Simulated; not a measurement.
**LuSb, one cell by several methods**

```xyz
2
Lattice="0.0000 3.0546 3.0089 3.0546 0.0000 3.0089 3.0546 3.0546 0.0000" Properties=species:S:1:pos:R:3 pbc="T T T"
Lu    0.0000    0.0000    0.0000
Sb    3.0546    3.0546    3.0089
```

Atom numbers follow the list: Lu1, Sb2.

The cell is the one relaxed in the Materials Project (mp-516), not relaxed further here; entries there can be hypothetical. The listed cell was then made from it by scaling, straining or moving an atom.

No spin–orbit coupling, which matters for the heavy atoms here.

All numbers are computed: DFT, PBEsol, PAW with the program's default frozen-core files, scalar-relativistic; DFT, PBEsol, all-electron PAW with datasets made for the crystal, scalar-relativistic; DFT, PBEsol, all-electron LAPW, scalar-relativistic.

For PAW: a Γ-centred 12×12×12 k mesh, Fermi–Dirac smearing of 0.03 eV, cutoff 420 eV, no spin polarisation; the PAW files were made with PBE, and the program remakes their frozen cores for this functional. The crystal-made all-electron datasets (AE datasets) take a cutoff of 340 eV at this cell. LAPW targets a basis error of 1 meV/atom. The runs share mesh, smearing and spin set-up. Plane-wave (PAW) pressures include the program's estimate of the Pulay term.

Stress and pressure are positive in compression.

The change that made this cell: z strained by -1 % at fixed volume.

No spin–orbit coupling: at heavy atoms the gradients can be off by tens of per cent for that reason.

In a metal, gradients converge slowly with the k mesh: the values move by tens of per cent from one mesh to another, at times in sign, so only the comparison on one mesh counts.

```csv
quantity,PAW,AE datasets,LAPW
pressure (GPa),-2.50,-2.48,-2.48
stress xx (GPa),-3.16,-3.15,-3.14
stress zz (GPa),-1.17,-1.15,-1.15
field gradient Vzz at Lu1 (10²¹ V/m²),?,?,–
field gradient Vzz at Sb2 (10²¹ V/m²),-2.17,-2.17,–
```

Problem. What belongs in the row "field gradient Vzz at Lu1 (10²¹ V/m²)", column "AE datasets"?

Solution. -3.10.

Problem. Fill in "PAW" for the row "field gradient Vzz at Lu1 (10²¹ V/m²)".

Solution. -2.91.

Run times: 3 timed runs behind this (inputs of 2 atoms) took 13 to 49 s of wall time each, on one thread (processor not recorded). Launch command: `dft run input.yaml --threads 1 --pin off --max-ram 2048MiB --backend cpu --events-out ev --progress --plain --runs-dir out`. The program was a development build.
